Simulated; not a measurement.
## How far is PAW off for SrPb$_{3}$?

```
Sr Pb
1.0
     4.95500    0.00000    0.00000
     0.00000    4.95500    0.00000
     0.00000    0.00000    4.97475
Sr Pb
1 3
Direct
  0.00000 0.00000 0.00000
  0.50000 0.50000 0.00000
  0.00000 0.50000 0.50000
  0.50000 0.00000 0.50000
```

Atoms are numbered in the order listed.

Conventional cell: a = 4.955 Å, b = 4.955 Å, c = 4.975 Å, α = 90.00°, β = 90.00°, γ = 90.00°. Sr (atom 1) has 12 Pb at 3.50 to 3.51 Å as nearest neighbours. Pb (atom 2) is surrounded by 4 Sr at 3.50 Å and 8 Pb at 3.51 Å. Pb (atom 3) has 8 Pb at 3.50 to 3.51 Å and 4 Sr at 3.51 Å as nearest neighbours.

The geometry is COD entry 1523141, unchecked; take it as a test cell. It is an old determination, and later ones may differ. The listed cell was then made from it by scaling, straining or moving an atom.

Spin–orbit coupling is left out, though it moves levels of the heavy atoms by tenths of an eV or more.

Levels of theory: DFT, LDA, PAW with the program's default frozen-core files, scalar-relativistic; DFT, LDA, all-electron PAW with datasets made for the crystal, scalar-relativistic; DFT, LDA, all-electron LAPW, scalar-relativistic.

For PAW: a Γ-centred 7×7×7 k mesh, Fermi–Dirac smearing of 0.03 eV, cutoff 420 eV, no spin polarisation; the PAW files were made with PBE, and the program remakes their frozen cores for this functional. The crystal-made all-electron datasets (AE datasets) take a cutoff of 260 eV at this cell. LAPW targets a basis error of 1 meV/atom. The runs share mesh, smearing and spin set-up. Plane-wave (PAW) pressures include the program's estimate of the Pulay term.

Stress and pressure are positive in compression.

Spin–orbit coupling is left out, which moves gradients at and beside heavy atoms by some per cent and at worst by a factor of two.

In a metal, gradients converge slowly with the k mesh: the values move by tens of per cent from one mesh to another, at times in sign, so only the comparison on one mesh counts.

| quantity | PAW | AE datasets | LAPW |
| --- | --- | --- | --- |
| pressure (GPa) | -2.10 | -2.09 | -2.09 |
| stress xx (GPa) | -2.06 | -2.06 | -2.06 |
| stress zz (GPa) | -2.16 | -2.16 | -2.16 |
| largest principal field gradient Vzz at Pb2 (10²¹ V/m²) | 28.22 | 28.02 | – |
| largest principal field gradient Vzz at Pb3 (10²¹ V/m²) | 27.39 | 27.19 | – |

PAW's pressure differs from the LAPW value by about 0.01 GPa or less.

Timing: 3 timed runs behind this (inputs of 4 atoms) needed 14 s to 1.9 min of wall time each, on one thread of Arm Neoverse V1. Launch command: `dft run input.yaml --threads 1 --pin off --max-ram 4096MiB --backend cpu --events-out ev --progress --plain --runs-dir out`. The hosts were shared, and the program was a development build.
